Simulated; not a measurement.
Runs of the program on SbAs. It takes space group R3m (No. 160, trigonal). Conventional cell: a = 4.065 Å, b = 4.065 Å, c = 11.150 Å, α = 90.00°, β = 90.00°, γ = 120.00°. Sb (site symmetry 3m) has 3 As at 2.73 Å as nearest neighbours. As (site symmetry 3m) has 3 Sb at 2.73 Å as nearest neighbours. The cell is a database's computed one.

```tsv
task	level	potentials or basis	spin	k mesh	smearing	pressure (GPa)	largest force (eV/Å)
band structure	PBEsol	all-electron LAPW, relativistic spinors	SOC, no magnetisation	6 × 6 × 6	fermi-dirac 0.05 eV	-1.8	(a)
single point	PBE	all-electron LAPW, scalar-relativistic	off	8 × 8 × 8	gaussian 0.03 eV	1.2	0.16
band structure	PBE	all-electron LAPW, relativistic spinors	SOC, no magnetisation	6 × 6 × 6	fermi-dirac 0.05 eV	1.1	0.11
band structure	PBE	all-electron LAPW, scalar-relativistic	off	8 × 8 × 8	fermi-dirac 0.05 eV	1.1	0.16
band structure	r2SCAN	all-electron LAPW, scalar-relativistic	off	8 × 8 × 8	fermi-dirac 0.05 eV	(b)	0.07
```

Alike in all rows: cell as given; cutoff (eV) 251; basis error allowed 0.001 eV/atom.

**Question.** Estimate the missing entries.

**Answer.** (a) 0.05; (b) -0.2.

Caveats: the k mesh is thin for a metal, which can move the energy by tens of meV per atom (some runs).

Wall-clock times with 2 atoms in the input: PBE single point, 25 s; PBE band structure, 27 s; r2SCAN band structure, 35 s; PBEsol band structure with spin-orbit coupling, 97 s; PBE band structure with spin-orbit coupling, 1.7 min. They ran on one thread of Arm Neoverse V2. Each time covers all that its run computed. The hosts were shared, so the times are rough. The program was a development build.
